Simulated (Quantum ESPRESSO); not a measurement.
Write the native input for Quantum ESPRESSO 7.5 that does the following.

* Task: band structure
* Functional: PBE
* Potentials or basis: SSSP 1.3 efficiency PBE
* Cutoff: 748 eV
* Density cutoff: 5987 eV
* k mesh: 8 × 5 × 2
* Occupations: fermi-dirac, width 0.05 eV
* Spin: no spin polarisation
* Mixing beta: 0.5
* Most SCF iterations: 120
* SCF threshold: 2.4e-09 Ry

Te2W:

```xyz
12
Lattice="3.4960 0.0000 0.0000 0.0000 6.2820 0.0000 0.0000 0.0000 14.0700" Properties=species:S:1:pos:R:3 pbc="T T T"
W     0.0000    5.6569    7.0350
W     1.7480    0.6251    0.0000
W     1.7480    3.4011    7.2446
W     0.0000    2.8809    0.2096
Te    1.7480    5.0269    5.0652
Te    0.0000    1.2551   12.1002
Te    0.0000    5.3504    1.5575
Te    1.7480    0.9316    8.5925
Te    1.7480    2.2358    2.1823
Te    0.0000    4.0462    9.2173
Te    0.0000    1.8475    5.6772
Te    1.7480    4.4345   12.7122
```

The input as run:

pw.in

```
&CONTROL
  calculation = 'scf'
  prefix = 'pwscf'
  outdir = './tmp'
  pseudo_dir = './pseudo'
  tprnfor = .true.
  tstress = .true.
  disk_io = 'low'
/
&SYSTEM
  ibrav = 0
  nat = 12
  ntyp = 2
  ecutwfc = 55
  ecutrho = 440
  nbnd = 67
  occupations = 'smearing'
  smearing = 'fd'
  degauss = 0.00367493
/
&ELECTRONS
  conv_thr = 2.4d-09
  electron_maxstep = 120
  mixing_beta = 0.5
/
ATOMIC_SPECIES
W    183.8400 W_pbe_v1.2.uspp.F.UPF
Te   127.6000 Te_pbe_v1.uspp.F.UPF
CELL_PARAMETERS angstrom
   3.4960000000    0.0000000000    0.0000000000
   0.0000000000    6.2820000000    0.0000000000
   0.0000000000    0.0000000000   14.0700000000
ATOMIC_POSITIONS angstrom
W      0.0000000000    5.6569410000    7.0350000000
W      1.7480000000    0.6250590000    0.0000000000
W      1.7480000000    3.4010748000    7.2446430000
W      0.0000000000    2.8809252000    0.2096430000
Te     1.7480000000    5.0268564000    5.0652000000
Te     0.0000000000    1.2551436000   12.1002000000
Te     0.0000000000    5.3503794000    1.5575490000
Te     1.7480000000    0.9316206000    8.5925490000
Te     1.7480000000    2.2357638000    2.1822570000
Te     0.0000000000    4.0462362000    9.2172570000
Te     0.0000000000    1.8475362000    5.6772450000
Te     1.7480000000    4.4344638000   12.7122450000
K_POINTS automatic
8 5 2 0 0 0
```

bands.in

```
&CONTROL
  calculation = 'bands'
  prefix = 'pwscf'
  outdir = './tmp'
  pseudo_dir = './pseudo'
  disk_io = 'low'
  verbosity = 'high'
/
&SYSTEM
  ibrav = 0
  nat = 12
  ntyp = 2
  ecutwfc = 55
  ecutrho = 440
  nbnd = 67
  occupations = 'smearing'
  smearing = 'fd'
  degauss = 0.00367493
/
&ELECTRONS
  conv_thr = 1d-08
  electron_maxstep = 120
  mixing_beta = 0.5
  diago_full_acc = .true.
/
ATOMIC_SPECIES
W    183.8400 W_pbe_v1.2.uspp.F.UPF
Te   127.6000 Te_pbe_v1.uspp.F.UPF
CELL_PARAMETERS angstrom
   3.4960000000    0.0000000000    0.0000000000
   0.0000000000    6.2820000000    0.0000000000
   0.0000000000    0.0000000000   14.0700000000
ATOMIC_POSITIONS angstrom
W      0.0000000000    5.6569410000    7.0350000000
W      1.7480000000    0.6250590000    0.0000000000
W      1.7480000000    3.4010748000    7.2446430000
W      0.0000000000    2.8809252000    0.2096430000
Te     1.7480000000    5.0268564000    5.0652000000
Te     0.0000000000    1.2551436000   12.1002000000
Te     0.0000000000    5.3503794000    1.5575490000
Te     1.7480000000    0.9316206000    8.5925490000
Te     1.7480000000    2.2357638000    2.1822570000
Te     0.0000000000    4.0462362000    9.2172570000
Te     0.0000000000    1.8475362000    5.6772450000
Te     1.7480000000    4.4344638000   12.7122450000
K_POINTS crystal
60
 0.0000000000  0.0000000000  0.0000000000 1
 0.0714285714  0.0000000000  0.0000000000 1
 0.1428571429  0.0000000000  0.0000000000 1
 0.2142857143  0.0000000000  0.0000000000 1
 0.2857142857  0.0000000000  0.0000000000 1
 0.3571428571  0.0000000000  0.0000000000 1
 0.4285714286  0.0000000000  0.0000000000 1
 0.5000000000  0.0000000000  0.0000000000 1
 0.5000000000  0.1250000000  0.0000000000 1
 0.5000000000  0.2500000000  0.0000000000 1
 0.5000000000  0.3750000000  0.0000000000 1
 0.5000000000  0.5000000000  0.0000000000 1
 0.4375000000  0.5000000000  0.0000000000 1
 0.3750000000  0.5000000000  0.0000000000 1
 0.3125000000  0.5000000000  0.0000000000 1
 0.2500000000  0.5000000000  0.0000000000 1
 0.1875000000  0.5000000000  0.0000000000 1
 0.1250000000  0.5000000000  0.0000000000 1
 0.0625000000  0.5000000000  0.0000000000 1
 0.0000000000  0.5000000000  0.0000000000 1
 0.0000000000  0.3750000000  0.0000000000 1
 0.0000000000  0.2500000000  0.0000000000 1
 0.0000000000  0.1250000000  0.0000000000 1
 0.0000000000  0.0000000000  0.0000000000 1
 0.0000000000  0.0000000000  0.5000000000 1
 0.0625000000  0.0000000000  0.5000000000 1
 0.1250000000  0.0000000000  0.5000000000 1
 0.1875000000  0.0000000000  0.5000000000 1
 0.2500000000  0.0000000000  0.5000000000 1
 0.3125000000  0.0000000000  0.5000000000 1
 0.3750000000  0.0000000000  0.5000000000 1
 0.4375000000  0.0000000000  0.5000000000 1
 0.5000000000  0.0000000000  0.5000000000 1
 0.5000000000  0.1250000000  0.5000000000 1
 0.5000000000  0.2500000000  0.5000000000 1
 0.5000000000  0.3750000000  0.5000000000 1
 0.5000000000  0.5000000000  0.5000000000 1
 0.4444444444  0.5000000000  0.5000000000 1
 0.3888888889  0.5000000000  0.5000000000 1
 0.3333333333  0.5000000000  0.5000000000 1
 0.2777777778  0.5000000000  0.5000000000 1
 0.2222222222  0.5000000000  0.5000000000 1
 0.1666666667  0.5000000000  0.5000000000 1
 0.1111111111  0.5000000000  0.5000000000 1
 0.0555555556  0.5000000000  0.5000000000 1
 0.0000000000  0.5000000000  0.5000000000 1
 0.0000000000  0.4000000000  0.5000000000 1
 0.0000000000  0.3000000000  0.5000000000 1
 0.0000000000  0.2000000000  0.5000000000 1
 0.0000000000  0.1000000000  0.5000000000 1
 0.0000000000  0.0000000000  0.5000000000 1
 0.0000000000  0.5000000000  0.0000000000 1
 0.0000000000  0.5000000000  0.2500000000 1
 0.0000000000  0.5000000000  0.5000000000 1
 0.5000000000  0.0000000000  0.5000000000 1
 0.5000000000  0.0000000000  0.2500000000 1
 0.5000000000  0.0000000000  0.0000000000 1
 0.5000000000  0.5000000000  0.0000000000 1
 0.5000000000  0.5000000000  0.2500000000 1
 0.5000000000  0.5000000000  0.5000000000 1
```

Potentials or basis: SSSP 1.3 efficiency PBE.

Command:

```sh
$ OMP_NUM_THREADS=1 mpirun -n 2 pw.x -nk 2 -in pw.in > pw.out
$ OMP_NUM_THREADS=1 mpirun -n 2 pw.x -nk 2 -in bands.in > bands.out
```

It gave:

| Item | Value |
| --- | --- |
| Pressure | 3.4 GPa |
| Largest force | 0.442 eV/Å |
| Band gap on the k mesh | none (metal or under the smearing width) |

Caveat: spin-orbit coupling is left out, which moves the levels of the heavy elements; this functional lacks dispersion, which binds the layers, so the pressure and a relaxed spacing across them are unreliable.

It took 21 min on 2 MPI ranks on Arm Neoverse V2, on a shared host, peak memory 2.8 GiB a rank.
